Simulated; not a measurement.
# Compressing SrIr2: a fit and a missing row

SrIr2, Fd-3m, a = 7.745 Å. The structure is a COD entry; whether it is the stable form wasn't checked. The program: PBE, PAW, 420 eV, Γ-centred 8×8×8 mesh on 6 atoms, Gaussian smearing 0.10 eV; no spin polarisation. Symmetry fixes shape and atoms, so the cell is only scaled; pressure is positive in compression.

| V (Å³/atom) | P (GPa) |
| --- | --- |
| 17.038 | 25.67 |
| 17.618 | 17.49 |
| 18.199 | ? |
| 18.780 | 4.85 |
| 19.361 | 0.00 |
| 19.942 | -4.07 |
| 20.522 | -7.49 |
| 21.297 | -11.19 |

Problem. Take V0 = 19.361 Å³/atom, fit the third-order Birch–Murnaghan form to the other rows, and predict the missing pressure.

Solution. With the Eulerian strain f = ½[(V0/V)^(2/3) − 1] and y = P/[3f(1 + 2f)^(5/2)], the form is the line y = B0 + 1.5 B0 (B0′ − 4) f. Rows (f, y): 0.04447, 155.5; 0.03246, 153.5; 0.01026, 149.8; -0.00976, 146.0; -0.01904, 144.5; -0.03078, 142.0. Means f = 0.004602, y = 148.55; Σ(Δf)² = 0.004415, ΣΔfΔy = 0.7862; the slope is their ratio. y = 147.7 + 178.1 f GPa, so B0 = 147.7 GPa and B0′ = 4 + 2 × (178.1)/(3 × 147.7) = 4.80. At V = 18.199, f = 0.02106, y = 151.45 and P = 10.61 GPa. The run gave 10.62 GPa, so the fit is 0.01 GPa too low, within the rms miss on the fitted rows (0.01 GPa).

Spin–orbit coupling is left out, which can shift energies with elements as heavy as these.

Wall times with 6 atoms in the input, where recorded: PBE single point (7 runs), 6.8 to 10 s each; PBE cell relaxation, 52 s. They ran on one thread (processor not recorded). This isn't a like-for-like benchmark. The program was a development build.
